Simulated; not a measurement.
**Formation energy of BaSn2**

Method: PBE, scalar-relativistic; no spin polarisation; PAW, 420 eV, Γ-centred 8×8×6 mesh, 0.05 eV Gaussian smearing; PAW files: the program's generated set soft_2.

The chain of runs began from a measured cell (COD), expanded in volume.

It takes space group P-3m1 (No. 164, trigonal). Conventional cell: a = 4.758 Å, b = 4.758 Å, c = 5.571 Å, α = 90.00°, β = 90.00°, γ = 120.00°. Ba (site symmetry -3m) is surrounded by 6 Sn at 3.52 Å. Around Sn (site symmetry 3m) lie 3 Sn at 2.98 Å. (Shells end 15 % past the nearest neighbour.)

The elements were computed in their standard states with the same datasets, cutoff and functional. Tin is taken as white (β) tin. Absolute energies hang on the potentials; compare differences alone.

Energy of the relaxed cell (3 atoms, smearing extrapolated to zero): -17999.766 eV. Elements, in eV/atom: Ba -5949.540, Sn -6024.173.

Question: What is the formation energy?

Answer: [-17999.766 − (1 × -5949.540 + 2 × -6024.173)] / 3 = -0.63 eV/atom, or -60 kJ per mole of atoms.

The value is for 0 K, without zero-point energy. A negative value shows stability against the elements alone, not against other compounds or structures.

For elements this heavy, spin–orbit coupling would shift levels and gaps; it isn't included here. The relaxed cell is 5 % larger in volume than the cell of this structure in the Crystallography Open Database (34.65 Å³/atom, 2008).

Run time: the PBE single point behind this (3 atoms in its input) needed 28 s (wall time) on 2 threads of Arm Neoverse V2, with a peak memory of 0.57 GiB. Launch command: `dft run input.yaml --threads 2 --pin off --max-ram 2662MiB --backend cpu --events-out ev --progress --plain --runs-dir out`. The host was shared with other jobs. The program was a development build.
